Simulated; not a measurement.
A vibration from a frozen displacement in Al2O3

Computed with DFT r2SCAN, scalar-relativistic, plane waves, PAW. Settings: plane waves to 500 eV, k-mesh 6×6×6 (Γ-centred), Gaussian smearing 0.05 eV. No spin polarisation. Energies are free energies at this smearing, counted from the undisturbed cell; pressure is positive in compression.

The undisturbed cell (relaxed at this level; this form isn't the usual structure):

```yaml
crystal:
  lattice:
    - [4.37057, -2.85256, 0.02610]
    - [4.37057, 2.85256, 0.02610]
    - [-2.13008, 0.00000, 4.62357]
  atoms:
    - { symbol: Al, position: [0.07432, 0.25601, 0.57968] }
    - { symbol: Al, position: [0.92568, 0.74399, 0.42032] }
    - { symbol: Al, position: [0.25601, 0.07432, 0.07968] }
    - { symbol: Al, position: [0.74399, 0.92568, 0.92032] }
    - { symbol: O, position: [0.17657, 0.39530, 0.34926] }
    - { symbol: O, position: [0.04134, 0.95866, 0.25000] }
    - { symbol: O, position: [0.60470, 0.82343, 0.15074] }
    - { symbol: O, position: [0.82343, 0.60470, 0.65074] }
    - { symbol: O, position: [0.95866, 0.04134, 0.75000] }
    - { symbol: O, position: [0.39530, 0.17657, 0.84926] }
```

Every Al atom is moved by x along the Cartesian unit vector (-0.909, -0.142, 0.392); the cell and all other atoms stay fixed. The cell's volume is 115.60 Å³; the moved atoms weigh 107.926 u together and the others 95.994 u. Some rows repeat others by symmetry and weren't run.

| x (Å) | ΔE (meV/cell) | total force on the moved atoms along the move (eV/Å) | pressure (GPa) |
| --- | --- | --- | --- |
| -0.2000 | 856.80 | 9.7631 | 3.8948 |
| -0.1750 | 634.64 | 8.0462 | 2.9366 |
| -0.1500 | 452.79 | 6.5328 | 2.1305 |
| -0.1250 | 306.58 | 5.1902 | 1.4659 |
| -0.1000 | 192.12 | 3.9875 | 0.9341 |
| -0.0500 | 46.68 | 1.8851 | 0.2418 |
| 0.0000 | 0.00 | 0.0000 | 0.0151 |
| 0.0500 | 46.68 | -1.8851 | 0.2418 |
| 0.1000 | 192.12 | -3.9875 | 0.9341 |
| 0.1250 | 306.58 | -5.1902 | 1.4659 |
| 0.1500 | 452.79 | -6.5328 | 2.1305 |
| 0.1750 | 634.64 | -8.0462 | 2.9366 |
| 0.2000 | 856.80 | -9.7631 | 3.8948 |

**Question.** What frequency belongs to this motion?

**Answer.** The force constant is k = −dF/dx = 37.702 eV/Å², from the parabola through x = -0.0500, 0 and 0.0500. In every cell the moved atoms swing against the rest, so the mass is μ = m₁m₂/(m₁ + m₂) = 50.805 u, and ν̃ = 521.5 cm⁻¹ × √(|k|/μ) = 449 cm⁻¹. The pattern needn't be a normal mode: ν̃² is then a weighted mean of the squared nonzero frequencies at the zone centre of this cell, taken without macroscopic field, so it lies between the lowest and the highest of them.

**Question.** How far does the harmonic law reach?

**Answer.** At x = -0.200 Å, kx²/2 = 754.05 meV against the computed 856.80 meV (+13.6 %): the well stiffens in this direction at large amplitude.

**Question.** The pressure changes with x². What does that say about the frequency under compression?

**Answer.** With E = k(V)x²/2, k ∝ V^(−2γ) and x scaling with the cell as V^(1/3), P − P0 = −∂E/∂V = (2γ − 2/3) ΔE/V. At x = 0.1000 Å, V(P − P0) = 115.60 × 0.91896 / 160.2 eV = 663.07 meV and ΔE = 192.12 meV, so γ = 1/3 + V(P − P0)/(2ΔE) = 2.06. This is the Grüneisen parameter of the motion under uniform scaling of the cell: shrinking the cell evenly by 1 % in volume raises the frequency by about 2.06 %.

Cost: 7 runs of about 8.9 core-minutes in all, on Intel Xeon Platinum 8488C (Sapphire Rapids) (shared hosts).

The motion is stiff because it shifts the whole Al sublattice against the oxygens, straining short, strongly polar Al–O bonds rather than merely bending a soft framework. Its restoring force combines short-range repulsion with electrostatic and covalent terms. Inversion exchanges the two directions of motion, so the well is even: while one Al atom presses against an oxygen, its inversion partner pulls away from the equivalent one. The odd anharmonic terms cancel in the sum, and the steep repulsive wall survives as quartic hardening. A little of this already enters the force constant taken at 0.0500 Å, so the true curvature at the minimum, and with it the 449 cm⁻¹, should be slightly lower.

The same repulsion probably explains the positive Grüneisen parameter, since uniform scaling shortens every bond. Under real hydrostatic pressure the atoms could also relax within the cell, partly by changing bond angles, so the measured shift of a mode need not follow 2.06.
